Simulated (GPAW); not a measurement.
# GaAs (F-43m) in GPAW: notebook

Aim: see how the results for GaAs move with the level of theory and the settings. Levels: M06-L+D3, LDA. Tasks: equation of state.

Program: GPAW 26.7.0. These are calculated values, not measurements. Logs are shortened: lines on timing, memory, paths and dates and some standing lists are left out, and cuts for length are marked. The log counts tension as positive stress, the text compression.

## 1. The structure

Symmetry: F-43m, No. 216, cubic system. Conventional cell: a = 5.654 Å, b = 5.654 Å, c = 5.654 Å, α = 90.00°, β = 90.00°, γ = 90.00°. As (site symmetry -43m) has 4 Ga at 2.45 Å as nearest neighbours. Around Ga (site symmetry -43m) lie 4 As at 2.45 Å.

## 2. Equation of state, M06-L+D3

File run.py:

```python
from ase.calculators.mixing import SumCalculator
from ase.eos import EquationOfState
from ase.io import Trajectory, read
from ase.units import GPa
from dftd3.ase import DFTD3
from gpaw import GPAW, PW

atoms = read('GaAs.xyz')

traj = Trajectory('eos.traj', 'w')
volumes, energies = [], []
for x in [0.94, 0.96, 0.98, 1.0, 1.02, 1.04, 1.06]:
    a = atoms.copy()
    a.set_cell(atoms.cell * x**(1 / 3), scale_atoms=True)
    calc = GPAW(mode=PW(600),
                xc='M06-L',
                kpts={'size': (8, 8, 8), 'gamma': True},
                occupations={'name': 'fermi-dirac', 'width': 0.05},
                nbands=11,
                convergence={'density': 1e-05, 'energy': 1e-05},
                maxiter=150,
                txt=f'eos-{x:.2f}.txt')
    a.calc = SumCalculator([calc, DFTD3(method='m06l', damping='d3zero')])
    energies.append(a.get_potential_energy())
    volumes.append(a.get_volume())
    p = -a.get_stress()[:3].mean() / GPa
    calc.write(f'eos-{x:.2f}.gpw')
    traj.write(a)
    print(f'{x:.2f} {volumes[-1]:10.4f} A^3 {energies[-1]:14.6f} eV {p:9.3f} GPa', flush=True)

v0, e0, B = EquationOfState(volumes, energies, eos='birchmurnaghan').fit()
print(f'V0 = {v0:.4f} A^3, E0 = {e0:.6f} eV, B0 = {B / GPa:.2f} GPa')
```

File GaAs.xyz:

```xyz
2
Lattice="0.0000000000 2.8268500000 2.8268500000 2.8268500000 0.0000000000 2.8268500000 2.8268500000 2.8268500000 0.0000000000" Properties=species:S:1:pos:R:3 pbc="T T T"
As     4.2402750000      4.2402750000      4.2402750000
Ga     0.0000000000      0.0000000000      0.0000000000
```

Potentials or basis: GPAW PAW data sets (gpaw-data 1.2.1), pw.

Run with:

```bash
OMP_NUM_THREADS=1 python run.py
```

The program printed:

```text
__  _  _
 | _ |_)|_||  |
 |__||  | ||/\| - 26.7.0

Input parameters:
  mode=PW(ecut=600.0),
  convergence={'density': 1e-05, 'energy': 1e-05},
  kpts=MonkhorstPack(size=(8, 8, 8), gamma=True),
  maxiter=150,
  nbands=11,
  occupations=Occupations(name='fermi-dirac', width=0.05),
  xc=XC(name='M06-L')

Diagonalizing LCAO Hamiltonian
Converting LCAO to pw mode

                    As

       Ga

Atoms  # Å, Bohr magnetons
|   | symbol |        x |        y |        z |    initial magnetic moments |
|---|--------|----------|----------|----------|-----------------------------|
| 0 |     As | 4.153714 | 4.153714 | 4.153714 | ( 0.0000,  0.0000,  0.0000) |
| 1 |     Ga | 0.000000 | 0.000000 | 0.000000 | ( 0.0000,  0.0000,  0.0000) |

Unit cell  # Å
| periodic |        x |        y |        z |  lengths |    angles |
|----------|----------|----------|----------|----------|-----------|
|      yes | 0.000000 | 2.769143 | 2.769143 | 3.916160 | 60.000000 |
|      yes | 2.769143 | 0.000000 | 2.769143 | 3.916160 | 60.000000 |
|      yes | 2.769143 | 2.769143 | 0.000000 | 3.916160 | 60.000000 |

Number of symmetries: 24
Symmetry operations  # r_c * U_cc + t_c -> r_c
|    | kind |            matrix            |
|----|------|------------------------------|
|  0 |  E   |  1, 0, 0,  0, 1, 0,  0, 0, 1 |
|  1 |  σ   |  1, 0, 0,  0, 0, 1,  0, 1, 0 |
|  2 |  σ   |  1, 0,-1,  0, 1,-1,  0, 0,-1 |
|  3 |  C3  |  1, 0,-1,  0, 0,-1,  0, 1,-1 |
|  4 |  C3  |  1,-1, 0,  0,-1, 1,  0,-1, 0 |
|  5 |  σ   |  1,-1, 0,  0,-1, 0,  0,-1, 1 |
|  6 |  σ   |  0, 1, 0,  1, 0, 0,  0, 0, 1 |
|  7 |  C3  |  0, 1, 0,  0, 0, 1,  1, 0, 0 |
|  8 |  C2  |  0, 1,-1,  1, 0,-1,  0, 0,-1 |
|  9 |  S4  |  0, 1,-1,  0, 0,-1,  1, 0,-1 |
| 10 |  C3  |  0, 0, 1,  1, 0, 0,  0, 1, 0 |
| 11 |  σ   |  0, 0, 1,  0, 1, 0,  1, 0, 0 |
| 12 |  S4  |  0, 0,-1,  1, 0,-1,  0, 1,-1 |
| 13 |  C3  |  0, 0,-1,  0, 1,-1,  1, 0,-1 |
| 14 |  S4  |  0,-1, 1,  1,-1, 0,  0,-1, 0 |
| 15 |  C2  |  0,-1, 1,  0,-1, 0,  1,-1, 0 |
| 16 |  C3  |  0,-1, 0,  1,-1, 0,  0,-1, 1 |
| 17 |  S4  |  0,-1, 0,  0,-1, 1,  1,-1, 0 |
| 18 |  S4  | -1, 1, 0, -1, 0, 1, -1, 0, 0 |
| 19 |  C3  | -1, 1, 0, -1, 0, 0, -1, 0, 1 |
| 20 |  C3  | -1, 0, 1, -1, 1, 0, -1, 0, 0 |
| 21 |  S4  | -1, 0, 1, -1, 0, 0, -1, 1, 0 |
| 22 |  σ   | -1, 0, 0, -1, 1, 0, -1, 0, 1 |
| 23 |  C2  | -1, 0, 0, -1, 0, 1, -1, 1, 0 |

BZ-sampling:
  Number of BZ points: 512
  Number of IBZ points: 29

  Monkhorst-Pack size: [8, 8, 8]
  Monkhorst-Pack shift: [0.0625, 0.0625, 0.0625]

K-points  # in reciprocal-cell coordinates
|     |                                coordinates |     weight |
|-----|--------------------------------------------|------------|
|   0 | (  0.00000000,   0.00000000,   0.00000000) | 0.00195312 |
|   1 | (  0.12500000,   0.12500000,   0.00000000) | 0.01171875 |
|   2 | (  0.12500000,   0.12500000,   0.12500000) | 0.01562500 |
|   3 | (  0.25000000,   0.12500000,   0.12500000) | 0.02343750 |
|   4 | (  0.25000000,   0.25000000,   0.00000000) | 0.01171875 |
|   5 | (  0.25000000,   0.25000000,   0.12500000) | 0.04687500 |
|   6 | (  0.25000000,   0.25000000,   0.25000000) | 0.01562500 |
|   7 | (  0.37500000,   0.25000000,  -0.37500000) | 0.04687500 |
|   8 | (  0.37500000,   0.25000000,   0.12500000) | 0.04687500 |
|   9 | (  0.37500000,   0.25000000,   0.25000000) | 0.04687500 |
| ... |                                            |            |
|  28 | (  0.50000000,   0.50000000,   0.50000000) | 0.00781250 |

Plane wave coefficients: 1428
Cutoff: 600.0 eV

Spin-components: 1 (collinear spins)
Bands:           11
Projectors:      10
Spin-degeneracy: 2
Datatype:        complex128

Parallelization:
  kpt:    1
  domain: 1
  band:   1

Density:
  Valence electrons: 8.0
  Components: 1
  Grid points: [24 24 24]
  Charge: 0.0  # |e|

Potential:
  Grid points: [24 24 24]

species:
  As:
    name:    Arsenic
    Z:       33.0
    valence: 5
    core:    28
    charge:  0.0  # [|e|]
    compensation charges:
      type: gauss
      rc: 0.33  # [Å]
      lmax: 2
    cutoffs:
      filter: 1.87  # [Å]
      core: 2.96  # [Å]
    projectors
    | kind |    occ | energy [eV] | rcut [Å] |
    |------|--------|-------------|----------|
    |   4s |  2.000 |     -14.487 |    1.058 |
    |   4p |  3.000 |      -5.196 |    1.058 |
    |    s |        |      12.725 |    1.058 |
    |    p |        |      22.016 |    1.058 |
    |    d |        |       0.000 |    1.058 |

    Using partial waves for As as LCAO basis

  Ga:
    name:    Gallium
    Z:       31.0
    valence: 3
    core:    28
    charge:  0.0  # [|e|]
    compensation charges:
      type: gauss
      rc: 0.37  # [Å]
      lmax: 2
    cutoffs:
      filter: 2.06  # [Å]
      core: 4.17  # [Å]
    projectors
    | kind |    occ | energy [eV] | rcut [Å] |
    |------|--------|-------------|----------|
    |   4s |  2.000 |      -8.945 |    1.164 |
    |   4p |  1.000 |      -2.580 |    1.164 |
    |    s |        |      18.266 |    1.164 |
    |    p |        |      24.631 |    1.164 |
    |    d |        |       0.000 |    1.164 |

    Using partial waves for Ga as LCAO basis

Reference energy: -114387.645129  # eV

eigensolver:
  PPCG
  Converge bands: occupied
  niter=2

density mixing:
  MSR1-Mixer
  Pratt-step length: 0.05
  Maximum mixing coefficient: 0.75
  Old densities: 10
  SVD Regularization: 0.005
  Good broyden scale: 1.0
  Trust region scale: 1.0
  Backstep threshold: 4.0
  History deletion threshold: 6.0
  Fourier metric: weight=20.0, sigma=0.015

occupation numbers:
  Fermi-Dirac:
    width: 0.0500  # eV

poisson solver:
  ecut: 4800.0  # eV

xc functional:
  name: M06-L with 2 nearest neighbor stencil

convergence criteria:
- Maximum integral of absolute [dens]ity change: 1e-05 electrons / valence electron
- Maximum [total energy] change in last 3 cyles: 1e-05 eV / valence electron
- Maximum integral of absolute [eigenst]ate change: 4e-08 eV^2 / valence electron
maximum number of iterations: 150

SCF iterations
|iter     | |      energy | eigst |  dens |
|---------|-|-------------|-------|-------|
|iter:   1| |  -21.297751 | +1.63 |       |
|iter:   2| |  -19.969488 | +0.07 | -0.83 |
|iter:   3| |  -19.421941 | -1.25 | -0.91 |
|iter:   4| |  -19.497284 | -2.01 | -0.95 |
|iter:   5| |  -19.554676 | -1.90 | -1.16 |
|iter:   6| |  -19.566328 | -2.82 | -1.57 |
|iter:   7| |  -19.576010 | -2.46 | -1.82 |
|iter:   8| |  -19.570258 | -3.42 | -2.37 |
|iter:   9| |  -19.569134 | -3.63 | -2.72 |
|iter:  10| |  -19.569548 | -4.45 | -2.87 |
|iter:  11| |  -19.570607 | -4.41 | -2.82 |
|iter:  12| |  -19.570718 | -3.88 | -2.84 |
|iter:  13| |  -19.573274 | -3.67 | -2.96 |
|iter:  14| |  -19.575733 | -3.49 | -3.06 |
|iter:  15| |  -19.573594 | -3.51 | -3.18 |
|iter:  16| |  -19.573409 | -4.07 | -3.25 |
|iter:  17| |  -19.573135 | -4.85 | -3.32 |
|iter:  18| |  -19.573109 | -5.46 | -3.92 |
|iter:  19| |  -19.573107c| -6.95 | -4.40 |
|iter:  20| |  -19.573106c| -7.52c| -4.86 |
|iter:  21| |  -19.573106c| -8.21c| -5.18c|

Converged in 21 steps
Energy contributions relative to reference atoms: (reference = -114387.645129)

Energy contributions:
  Kinetic:          34.884999
  Coulomb:         -30.540530
  Zero:              0.430598
  External:          0.000000
  Xc:              -24.348173
  Entropy:          -0.000000
  Spinorbit:         0.000000
  ----------------------------
  Free energy:     -19.573106
  Extrapolated:    -19.573106

dipole moment: (-10.621356, -10.621356, -10.621356)  # |e|*Ang

Fermi level: 6.434
Eigenvalues  # (at kpt = [0.000, 0.000, 0.000])
| band index |      eig [eV] | occ [0-2] |
|------------|---------------|-----------|
|          0 |        -7.800 |     2.000 |
|          1 |         5.715 |     2.000 |
|          2 |         5.715 |     2.000 |
|          3 |         5.715 |     2.000 |
|          4 |         7.276 |     0.000 |
|          5 |         9.905 |     0.000 |
|          6 |         9.905 |     0.000 |
|          7 |         9.905 |     0.000 |
|          8 |        13.343 |     0.000 |
|          9 |        16.445 |     0.000 |
|         10 |        16.445 |     0.000 |

Gap: 1.460 eV
Transition (v -> c):
  (s=0, k=0, n=3, [0.00, 0.00, 0.00]) -> (s=0, k=24, n=4, [0.50, 0.50, 0.00])
Direct/indirect transitions are different
Direct gap: 1.561 eV
Transition at: (s=0, k=0, n=3, [0.00, 0.00, 0.00])

Stress tensor  # eV/Ang^3
|         x |         y |         z |
|-----------|-----------|-----------|
| -0.066498 |  0.000000 |  0.000000 |
|  0.000000 | -0.066498 |  0.000000 |
|  0.000000 |  0.000000 | -0.066498 |

# Writing to eos-0.94.gpw (mode='')
```

Wall time 6.6 min (1 thread of AMD EPYC 7R13 (Zen 3), shared host); peak memory 0.61 GiB.

What came out:

| Item | Value |
| --- | --- |
| Equilibrium volume | 23.76 Å³/atom (rough: see the caveat) |
| Bulk modulus | 70 GPa (rough) |

Energy against volume, from the lowest point:
| volume (Å³/atom) | energy (meV/atom) |
| --- | --- |
| 21.234 | 72.89 |
| 21.686 | 47.04 |
| 22.138 | 27.49 |
| 22.590 | 13.58 |
| 23.041 | 4.74 |
| 23.493 | 0.35 |
| 23.945 | 0.00 |

Caveat: the PAW data sets were made with another functional, which shifts forces and pressure a little.

## 3. Equation of state, LDA

run.py, as its differences from that of step 2:

```diff
@@ -1,2 +1,3 @@
-from ase.calculators.mixing import SumCalculator
+import spglib
+from ase import Atoms
 from ase.eos import EquationOfState
@@ -4,6 +5,10 @@
 from ase.units import GPa
-from dftd3.ase import DFTD3
-from gpaw import GPAW, PW
+from gpaw import GPAW, PW, setup_paths
 
-atoms = read('GaAs.xyz')
+setup_paths.insert(0, '.')
+
+atoms = read('GaAs.cif')
+cell, positions, numbers = spglib.find_primitive(
+    (atoms.cell[:], atoms.get_scaled_positions(), atoms.numbers), symprec=1e-4)
+atoms = Atoms(numbers, cell=cell, scaled_positions=positions, pbc=True)
 
@@ -15,3 +20,3 @@
     calc = GPAW(mode=PW(600),
-                xc='M06-L',
+                xc='LDA',
                 kpts={'size': (8, 8, 8), 'gamma': True},
@@ -22,4 +27,4 @@
                 txt=f'eos-{x:.2f}.txt')
-    a.calc = SumCalculator([calc, DFTD3(method='m06l', damping='d3zero')])
-    energies.append(a.get_potential_energy())
+    a.calc = calc
+    energies.append(a.get_potential_energy(force_consistent=True))
     volumes.append(a.get_volume())
```

File GaAs.cif:

```cif
data_GaAs
_cell_length_a 5.65370000
_cell_length_b 5.65370000
_cell_length_c 5.65370000
_cell_angle_alpha 90.00000000
_cell_angle_beta 90.00000000
_cell_angle_gamma 90.00000000
_space_group_name_H-M_alt 'F-43m'
_space_group_name_Hall 'F -4 2 3'
_space_group_IT_number 216
loop_
_space_group_symop_operation_xyz
'x,y,z'
'y,-x,-z'
'-x,-y,z'
'-y,x,-z'
'x,-y,-z'
'y,x,z'
'-x,y,-z'
'-y,-x,z'
'z,x,y'
'-z,y,-x'
'z,-x,-y'
'-z,-y,x'
'-z,x,-y'
'z,y,x'
'-z,-x,y'
'z,-y,-x'
'y,z,x'
'-x,-z,y'
'-y,z,-x'
'x,-z,-y'
'-y,-z,x'
'x,z,y'
'y,-z,-x'
'-x,z,-y'
'x,y+1/2,z+1/2'
'y,-x+1/2,-z+1/2'
'-x,-y+1/2,z+1/2'
'-y,x+1/2,-z+1/2'
'x,-y+1/2,-z+1/2'
'y,x+1/2,z+1/2'
'-x,y+1/2,-z+1/2'
'-y,-x+1/2,z+1/2'
'z,x+1/2,y+1/2'
'-z,y+1/2,-x+1/2'
'z,-x+1/2,-y+1/2'
'-z,-y+1/2,x+1/2'
'-z,x+1/2,-y+1/2'
'z,y+1/2,x+1/2'
'-z,-x+1/2,y+1/2'
'z,-y+1/2,-x+1/2'
'y,z+1/2,x+1/2'
'-x,-z+1/2,y+1/2'
'-y,z+1/2,-x+1/2'
'x,-z+1/2,-y+1/2'
'-y,-z+1/2,x+1/2'
'x,z+1/2,y+1/2'
'y,-z+1/2,-x+1/2'
'-x,z+1/2,-y+1/2'
'x+1/2,y,z+1/2'
'y+1/2,-x,-z+1/2'
'-x+1/2,-y,z+1/2'
'-y+1/2,x,-z+1/2'
'x+1/2,-y,-z+1/2'
'y+1/2,x,z+1/2'
'-x+1/2,y,-z+1/2'
'-y+1/2,-x,z+1/2'
'z+1/2,x,y+1/2'
'-z+1/2,y,-x+1/2'
'z+1/2,-x,-y+1/2'
'-z+1/2,-y,x+1/2'
'-z+1/2,x,-y+1/2'
'z+1/2,y,x+1/2'
'-z+1/2,-x,y+1/2'
'z+1/2,-y,-x+1/2'
'y+1/2,z,x+1/2'
'-x+1/2,-z,y+1/2'
'-y+1/2,z,-x+1/2'
'x+1/2,-z,-y+1/2'
'-y+1/2,-z,x+1/2'
'x+1/2,z,y+1/2'
'y+1/2,-z,-x+1/2'
'-x+1/2,z,-y+1/2'
'x+1/2,y+1/2,z'
'y+1/2,-x+1/2,-z'
'-x+1/2,-y+1/2,z'
'-y+1/2,x+1/2,-z'
'x+1/2,-y+1/2,-z'
'y+1/2,x+1/2,z'
'-x+1/2,y+1/2,-z'
'-y+1/2,-x+1/2,z'
'z+1/2,x+1/2,y'
'-z+1/2,y+1/2,-x'
'z+1/2,-x+1/2,-y'
'-z+1/2,-y+1/2,x'
'-z+1/2,x+1/2,-y'
'z+1/2,y+1/2,x'
'-z+1/2,-x+1/2,y'
'z+1/2,-y+1/2,-x'
'y+1/2,z+1/2,x'
'-x+1/2,-z+1/2,y'
'-y+1/2,z+1/2,-x'
'x+1/2,-z+1/2,-y'
'-y+1/2,-z+1/2,x'
'x+1/2,z+1/2,y'
'y+1/2,-z+1/2,-x'
'-x+1/2,z+1/2,-y'
loop_
_atom_site_label
_atom_site_type_symbol
_atom_site_symmetry_multiplicity
_atom_site_Wyckoff_symbol
_atom_site_fract_x
_atom_site_fract_y
_atom_site_fract_z
_atom_site_occupancy
As1 As 4 c 0.2500000000 0.2500000000 0.2500000000 1
Ga1 Ga 4 a 0.0000000000 0.0000000000 0.0000000000 1
```

Potentials or basis: PAW data sets generated in the run's folder for this functional, pw.

Run with:

```bash
gpaw-setup -f LDA As Ga
OMP_NUM_THREADS=1 python run.py
```

Run time: 42 s. Hardware: 1 thread of AMD EPYC 7R13 (Zen 3), shared host; peak memory 0.24 GiB.

The run converged. Its results:

```
Equilibrium volume                      : 22.33 Å³/atom
Bulk modulus                            : 76 GPa
Pressure derivative of the bulk modulus : 5.1
```

Energy against volume, from the lowest point:
| volume (Å³/atom) | energy (meV/atom) |
| --- | --- |
| 21.234 | 13.63 |
| 21.686 | 4.25 |
| 22.138 | 0.00 |
| 22.590 | 0.32 |
| 23.041 | 4.68 |
| 23.493 | 12.59 |
| 23.945 | 23.62 |

LDA usually gives volumes a few per cent too small. Zero-point motion and thermal expansion aren't in these numbers.
